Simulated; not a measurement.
**Does relaxation matter for the field gradients of CsBr with potassium replacing Cs?**

Start: a supercell of CsBr (CsCl type, Pm-3m) built from a Materials Project structure (computed, not necessarily an observed phase), with all atoms left at the host's positions.

Space group Fm-3m (No. 225); a = 17.3025 Å.

| site | Wyckoff | site symmetry | x | y | z |
| --- | --- | --- | --- | --- | --- |
| K | 4a | m-3m | 0.0000 | 0.0000 | 0.0000 |
| Cs2 | 24d | m.mm | 0.0000 | 0.2500 | 0.2500 |
| Cs5 | 8c | -43m | 0.2500 | 0.2500 | 0.2500 |
| Cs8 | 24e | 4m.m | 0.2500 | 0.5000 | 0.5000 |
| Cs12 | 4b | m-3m | 0.5000 | 0.5000 | 0.5000 |
| Br17 | 32f | .3m | 0.1250 | 0.1250 | 0.1250 |
| Br21 | 32f | .3m | 0.3750 | 0.3750 | 0.3750 |

One atom of each set is listed; the run and its k-mesh use a cell of 32 atoms with edges of 12.23, 12.23, 12.23 Å.

Method: Kohn–Sham DFT, PBE, plane waves and PAW, scalar-relativistic, 420 eV cutoff, Γ-centred 2×2×2 k-points, Fermi–Dirac smearing 0.01 eV.

The largest force at the start is 0.12 eV/Å. Relaxing the ions at fixed cell moves them by 0.078 Å at most (atom 29, Br) and 0.041 Å rms.

```json
{"site": "K", "moved (Å)": "0.000", "first shell before": "8 Br at 3.75 Å", "first shell after": "8 Br at 3.67 Å", "V_zz before (10²¹ V/m²)": "0.00", "η before": "–"}
{"site": "Cs2", "moved (Å)": "0.000", "first shell before": "8 Br at 3.75 Å", "first shell after": "8 Br at 3.74–3.77 Å", "V_zz before (10²¹ V/m²)": "0.058", "η before": "0.52"}
{"site": "Cs8", "moved (Å)": "0.024", "first shell before": "8 Br at 3.75 Å", "first shell after": "8 Br at 3.71–3.77 Å", "V_zz before (10²¹ V/m²)": "-0.18", "η before": "0.00"}
{"site": "Br17", "moved (Å)": "0.078", "first shell before": "1 K at 3.75 Å, 7 Cs at 3.75 Å", "first shell after": "1 K at 3.67 Å, 7 Cs at 3.71–3.82 Å", "V_zz before (10²¹ V/m²)": "1.35", "η before": "0.00"}
{"site": "Br21", "moved (Å)": "0.019", "first shell before": "8 Cs at 3.75 Å", "first shell after": "8 Cs at 3.73–3.77 Å", "V_zz before (10²¹ V/m²)": "0.027", "η before": "0.00"}
```

Task: How do the gradients change?

Result: 

```csv
site,V_zz after,η after,change of V_zz
K,0.00,–,0.00
Cs2,0.41,0.74,+0.36
Cs8,-0.57,0.00,-0.39
Br17,1.27,0.00,-0.08
Br21,0.23,0.00,+0.20
```

The largest change of V_zz is on Cs8, from -0.18 to -0.57. In per cent, |V_zz| changes by -6 on Br (all sites that start above 0.5). Other sites without a gradient aren't listed.

The defect repeats with the cell of 32 atoms, so it feels its images: sites between two images don't show the values beside a lone defect, and zeros or small values of η there can come from the images' arrangement. Without spin–orbit coupling (the program notes it for Cs) the gradients can shift by some per cent, and by up to a factor of two, as the program warns.
Before: The neighbours have not yet relaxed around the defect (largest force 0.12 eV/Å), so a real crystal will differ.
After: The relaxation keeps the site symmetry m-3m of the start, so the impurity can't leave its site; a start off the site could end lower.

Run times: of two timed runs behind this (inputs of 32 atoms), the shorter took 39 s of wall time and the longer 70 s, on one thread of Intel Xeon 6975P-C (Granite Rapids). Launch command: `dft run input.yaml --threads 1 --pin off --max-ram 3072MiB --backend cpu --events-out ev --progress --plain --runs-dir out`. The machines were shared, and the program was a development build.
